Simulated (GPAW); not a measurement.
## Moving the Hubbard U on Ti d in TiSi

It takes space group Amm2 (No. 38, orthorhombic). The conventional cell has a = 3.799 Å, b = 3.613 Å, c = 4.279 Å, α = 90.00°, β = 90.00°, γ = 90.00°. Around Ti (site symmetry mm2) lie 8 Si at 2.62 to 2.90 Å and 4 Ti at 2.80 Å. Si (site symmetry mm2) has 8 Ti at 2.62 to 2.90 Å and 4 Si at 2.80 Å as nearest neighbours.

The cell comes from a database or a generator and needn't be the stable form of this composition.

Kept alike: task single point; functional PBEsol; k mesh 7 × 10 × 10; occupations fermi-dirac, width 0.05 eV; no spin polarisation. Program: GPAW, PAW data sets generated for this functional, cutoff 600 eV. The mesh is that of the run's cell of 2 atoms. No spin-orbit coupling.

| Hubbard U on Ti d, U (eV) | pressure (GPa) |
| --- | --- |
| 0 | -4.30 |
| 2 | -1.86 |
| 3 | -0.48 |
| 4 | 1.11 |
| 5 | 3.03 |
| 6 | 5.38 |
| 8 | 12.17 |

Pressure is positive in compression; the values hold the error of the finite cutoff, so their zero can differ a little from the energy's minimum. U acts here on a shell without spin polarisation. For a metal such a mesh leaves the last digits unconverged. How U acts hangs on the program's projectors.

Problem. What does the Hubbard U on Ti d change here?

Solution. The pressure rises from -4.30 to 12.17 GPa between 0 and 8 eV.

Wall times with 2 atoms in the input: PBEsol single point, 40 s; PBEsol+U single point (6 runs), 39 to 58 s each. They ran on one thread of Arm Neoverse V1. The times give a sense of scale, and aren't a controlled comparison. The hosts were shared, so the times are rough.
